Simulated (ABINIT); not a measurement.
LaTe:

```xyz
2
Lattice="0.0000 3.2180 3.2180 3.2180 0.0000 3.2180 3.2180 3.2180 0.0000" Properties=species:S:1:pos:R:3 pbc="T T T"
La    0.0000    0.0000    0.0000
Te    3.2180    3.2180    3.2180
```

```yaml
Program: ABINIT 10.8.3 (patched build)
Task: relaxation of cell and atoms
Functional: LDA
Potentials_or_basis: JTH PAW LDA v2.0
Cutoff: 544 eV
k_mesh: 5 × 5 × 5
Occupations: fermi-dirac, width 0.05 eV
Spin: no spin polarisation
```

At the start: pressure -2.6 GPa; volume 33.32 Å³/atom.

Where does the relaxation end?

Over 5 steps the energy falls by 11.6 meV/atom and the volume is 31.93 Å³/atom (-4.2 %); space group Fm-3m (No. 225, to 0.05 Å).

The path:
```
step  energy change (eV)  largest force (eV/Å)  pressure (GPa)  volume (Å³)
   1              0.0000                0.0000           -2.56        66.65
   2             -0.0076                0.0000           -2.13        66.13
   3             -0.0232                0.0000            0.16        63.70
   4             -0.0233                0.0000           -0.01        63.86
   5             -0.0233                0.0000            0.00        63.85
```

Final structure:
```cif
data_structure
_symmetry_space_group_name_H-M 'P 1'
_symmetry_Int_Tables_number 1
_cell_length_a 4.4864
_cell_length_b 4.4864
_cell_length_c 4.4864
_cell_angle_alpha 60.000
_cell_angle_beta 60.000
_cell_angle_gamma 60.000
_cell_volume 63.85
loop_
_atom_site_label
_atom_site_type_symbol
_atom_site_fract_x
_atom_site_fract_y
_atom_site_fract_z
_atom_site_occupancy
La1 La 0.00000 0.00000 0.00000 1
Te1 Te 0.50000 0.50000 0.50000 1
```

The LDA cell relaxation behind this (2 atoms in its input) took 50 s of wall time on one thread of Arm Neoverse V2. Launch command: `abinit run.abi > log 2>&1`. The host was shared with other jobs.
